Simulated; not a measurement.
Cell and atoms are relaxed with the symmetry kept. Start:

```cif
data_structure
_symmetry_space_group_name_H-M 'Cmcm'
_symmetry_Int_Tables_number 63
_cell_length_a 3.0771
_cell_length_b 10.1441
_cell_length_c 7.1617
_cell_angle_alpha 90.000
_cell_angle_beta 90.000
_cell_angle_gamma 90.000
_cell_volume 223.55
loop_
_atom_site_label
_atom_site_type_symbol
_atom_site_symmetry_multiplicity
_atom_site_Wyckoff_symbol
_atom_site_fract_x
_atom_site_fract_y
_atom_site_fract_z
_atom_site_occupancy
Na1 Na 4 c 0.50000 0.25158 0.75000 1
Ir1 Ir 4 b 0.50000 0.00000 0.00000 1
O1 O 4 c 0.00000 0.42539 0.75000 1
O2 O 8 f 0.00000 0.11591 0.94042 1
```

Theory: DFT PBE, scalar-relativistic, plane waves, PAW.

Settings: cutoff 420 eV, Γ-centred mesh 12×12×6 on the computed 10-atom cell, Gaussian smearing of 0.10 eV; collinear spin from starting moments 0 0 0.12 0.12 0 0 0 0 0 0 μB.

Problem. What does it relax to?

Solution. The volume increases by 0.48 Å³/atom to 11.66 Å³/atom, and the energy falls by 6.1 meV/atom. The cell ends with a moment of 0.00 μB (only this magnetic start was tried). Final structure:
```yaml
crystal:
  lattice:
    - [1.55096, -5.20638, 0.00000]
    - [1.55096, 5.20638, 0.00000]
    - [0.00000, 0.00000, 7.21807]
  atoms:
    - { symbol: Na, position: [0.24766, 0.75234, 0.25000] }
    - { symbol: Na, position: [0.75234, 0.24766, 0.75000] }
    - { symbol: Ir, position: [0.50000, 0.50000, 0.50000] }
    - { symbol: Ir, position: [0.50000, 0.50000, 0.00000] }
    - { symbol: O, position: [0.57140, 0.42860, 0.25000] }
    - { symbol: O, position: [0.42860, 0.57140, 0.75000] }
    - { symbol: O, position: [0.88716, 0.11284, 0.44343] }
    - { symbol: O, position: [0.11284, 0.88716, 0.55657] }
    - { symbol: O, position: [0.88716, 0.11284, 0.05657] }
    - { symbol: O, position: [0.11284, 0.88716, 0.94343] }
```

Spin-orbit coupling is left out, which matters for the bands of heavy elements.

Cost: 1 run of about 30 core-minutes, on Arm Neoverse V1 (shared hosts).